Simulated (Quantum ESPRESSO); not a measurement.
**ErN in Quantum ESPRESSO: convergence with k mesh**

Input of the first run (k mesh 1 × 1 × 1); the others differ in this setting and in those tied to it:

The input pw.in:

```
&CONTROL
  calculation = 'scf'
  prefix = 'pwscf'
  outdir = './tmp'
  pseudo_dir = './pseudo'
  tprnfor = .true.
  tstress = .true.
  disk_io = 'nowf'
/
&SYSTEM
  ibrav = 0
  nat = 2
  ntyp = 2
  ecutwfc = 50
  ecutrho = 300
  nbnd = 24
  occupations = 'smearing'
  smearing = 'mv'
  degauss = 0.00367493
  nspin = 2
  starting_magnetization(1) = 0.1364
  starting_magnetization(2) = 0
/
&ELECTRONS
  conv_thr = 4d-10
  electron_maxstep = 120
  mixing_beta = 0.3
/
ATOMIC_SPECIES
Er   167.2590 Er.GGA_PBE-JTH.UPF
N     14.0070 N.GGA_PBE-JTH.UPF
CELL_PARAMETERS angstrom
   0.0000000000    2.4240500000    2.4240500000
   2.4240500000    0.0000000000    2.4240500000
   2.4240500000    2.4240500000    0.0000000000
ATOMIC_POSITIONS crystal
Er     0.0000000000    0.0000000000    0.0000000000
N      0.5000000000    0.5000000000    0.5000000000
K_POINTS automatic
1 1 1 0 0 0
```

Potentials or basis: JTH 2.0 PBE.

The run is started by

```bash
$ OMP_NUM_THREADS=1 pw.x -in pw.in > pw.out
```

Hardware: 1 thread of Arm Neoverse V1 (shared host).

Task: The values tried are 1 × 1 × 1, 3 × 3 × 3, 4 × 4 × 4, 5 × 5 × 5, 7 × 7 × 7, 8 × 8 × 8, 9 × 9 × 9, 11 × 11 × 11, 13 × 13 × 13, loosest first. From which on does the absolute moment stay within 0.02 μB of the tightest run that finished?

Result: From 7 × 7 × 7 on.

| k mesh | energy less the tightest run, at zero smearing (meV/atom) | pressure (GPa) | absolute moment (μB) | gap on the mesh (eV) | SCF cycles | CPU time (s) | peak memory (GiB) |
| --- | --- | --- | --- | --- | --- | --- | --- |
| 1 × 1 × 1 | 5708.99 | 75.33 | 3.14 | 0.806 | 24 | 56 | 0.2 |
| 3 × 3 × 3 | 65.29 | 8.39 | 2.85 | 0.000 | 26 | 67 | 0.2 |
| 4 × 4 × 4 | 13.90 | 6.14 | 2.98 | 0.000 | 19 | 57 | 0.21 |
| 5 × 5 × 5 | 5.27 | 6.48 | 2.96 | 0.000 | 20 | 63 | 0.21 |
| 7 × 7 × 7 | 1.05 | 6.17 | 2.98 | 0.000 | 27 | 120 | 0.22 |
| 8 × 8 × 8 | 0.51 | 6.33 | 2.99 | 0.000 | 22 | 130 | 0.22 |
| 9 × 9 × 9 | 0.33 | 6.14 | 2.99 | 0.000 | 21 | 110 | 0.23 |
| 11 × 11 × 11 | 0.12 | 6.08 | 2.99 | 0.000 | 19 | 140 | 0.25 |
| 13 × 13 × 13 | 0.00 | 6.11 | 2.99 | 0.000 | 22 | 210 | 0.27 |

Against the tightest run, the energy stays within 1 meV/atom from 8 × 8 × 8 on; the pressure stays within 0.1 GPa from 9 × 9 × 9 on; the gap on the mesh stays within 0.01 eV from 3 × 3 × 3 on. Meshes of other sizes hit other points, so gaps and Fermi surfaces needn't settle smoothly. The tightest run that finished is the yardstick and may itself not be fully converged.

Caveat, for the tightest run too: the magnetic or orbital state may not be the lowest; spin-orbit coupling is left out, which moves the levels of the heavy elements; without U or exact exchange the f levels are misplaced, which can close gaps and shift moments and volumes. The state reached can hang on the start; a lower one may exist.

The version of Quantum ESPRESSO was 7.5.
